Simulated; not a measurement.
HgSe:

```xyz
2
Lattice="0.0000 3.0390 3.0390 3.0390 0.0000 3.0390 3.0390 3.0390 0.0000" Properties=species:S:1:pos:R:3 pbc="T T T"
Hg   -0.0580   -0.0760    0.0139
Se    4.5289    4.5776    4.5056
```

The cell isn't the ideal one: atoms moved at random, drawn with an rms of 0.1 Å.

| Property | Result |
| --- | --- |
| Program | unnamed code |
| Task | relaxation of the atoms |
| Functional | RPBE-LYP |
| Potentials or basis | all-electron LAPW, non-relativistic |
| Basis error allowed | 0.002 eV/atom |
| k mesh | 6 × 6 × 6 |
| Occupations | fermi-dirac, width 0.05 eV |
| Spin | no spin polarisation |

At the start: volume 28.07 Å³/atom.

Q: Where does the relaxation end?

A: Over 4 steps the energy falls by 25.4 meV/atom; space group F-43m (No. 216, to 0.05 Å).

Step by step:
```csv
step,energy change (eV),largest force (eV/Å)
1,0.0000,0.8269
2,-0.0307,0.6019
3,-0.0507,0.0046
4,-0.0507,0.0047
```

Final structure:
```cif
data_structure
_symmetry_space_group_name_H-M 'P 1'
_symmetry_Int_Tables_number 1
_cell_length_a 4.2978
_cell_length_b 4.2978
_cell_length_c 4.2978
_cell_angle_alpha 60.000
_cell_angle_beta 60.000
_cell_angle_gamma 60.000
_cell_volume 56.13
loop_
_atom_site_label
_atom_site_type_symbol
_atom_site_fract_x
_atom_site_fract_y
_atom_site_fract_z
_atom_site_occupancy
Hg1 Hg 0.99933 0.99419 0.99140 1
Se1 Se 0.74932 0.74433 0.74126 1
```

Caveat: relativity is left out, which matters for the heavier elements.

The RPBE-LYP relaxation behind this (2 atoms in its input) took 78 s (wall time) on one thread of AMD EPYC 9R45 (Zen 5), with a peak memory of 0.61 GiB. The command was `dft run input.yaml --threads 1 --pin off --max-ram 2560MiB --backend cpu --events-out ev --progress --plain --runs-dir out`. The host was shared, and the program was a development build.
